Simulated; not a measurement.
**CaTi4Pd3O12: Electric field gradients**

The cell is a diffraction structure from the COD whose atoms were relaxed with PBE, the cell held.

Space group Im-3 (No. 204); a = 7.4978 Å.

```csv
site,Wyckoff,site symmetry,x,y,z
Ca,2a,m-3.,0.0000,0.0000,0.0000
Ti,8c,.-3.,0.2500,0.2500,0.2500
Pd,6b,mmm..,0.5000,0.0000,0.0000
O,24g,m..,0.2944,0.1782,0.0000
```

One atom of each set is listed; the run and its k-mesh use a cell of 20 atoms with edges of 6.49, 6.49, 6.49 Å.

The numbers come from a DFT calculation (r2SCAN, plane waves and PAW, scalar-relativistic, 500 eV cutoff, Γ-centred 4×4×4 k-points, Fermi–Dirac smearing 0.02 eV).

V_zz is the principal component of the electric field gradient with the largest magnitude, η = (V_xx − V_yy)/V_zz and C_Q = eQV_zz/h.

43Ca: I = 7/2, Q = -40.80 mb; ⁴⁹Ti: I = 7/2, Q = 247.0 mb; ¹⁰⁵Pd: I = 5/2, Q = 660.0 mb; O-17: I = 5/2, Q = -25.58 mb. Q values from Pyykkö, Mol. Phys. 116, 1328 (2018).

```csv
site,atoms,first shell,"V_xx, V_yy, V_zz (10²¹ V/m²)",η,C_Q (MHz)
Ca,1,12 O at 2.58 Å,"0.00, 0.00, 0.00",–,0
Ti,4,6 O at 1.98 Å,"1.13, 1.13, -2.27",0.00,-13.5
Pd,3,4 O at 2.04 Å; also 8 O at 2.86–3.27 Å,"10.51, 11.17, -21.7",0.03,-346
O,12,"2 Ti at 1.98 Å, 1 Pd at 2.04 Å; also 1 Ca at 2.58 Å, 2 Pd at 2.86–3.27 Å","-0.56, -5.14, 5.70",0.80,-3.52
```

An axis of threefold or higher order runs through Ti, so V_zz lies along it and η is zero. Ca sits on a cubic site, where every gradient vanishes.

Without spin–orbit coupling (the program notes it for Pd) the gradients can shift by some per cent, and by up to a factor of two, as the program warns. With these PAW files V_zz is typically within 2 to 3 % of all-electron values, but misses above 10 % occur on Pd.

Hardware: 1 thread of Arm Neoverse V1 (aarch64; 8 cores open to the job, memory cap 2.5 GiB, no GPU), a shared host with a load of 0.7 a core. Wall time 42 s, CPU time 42 s, peak memory 1.1 GiB.
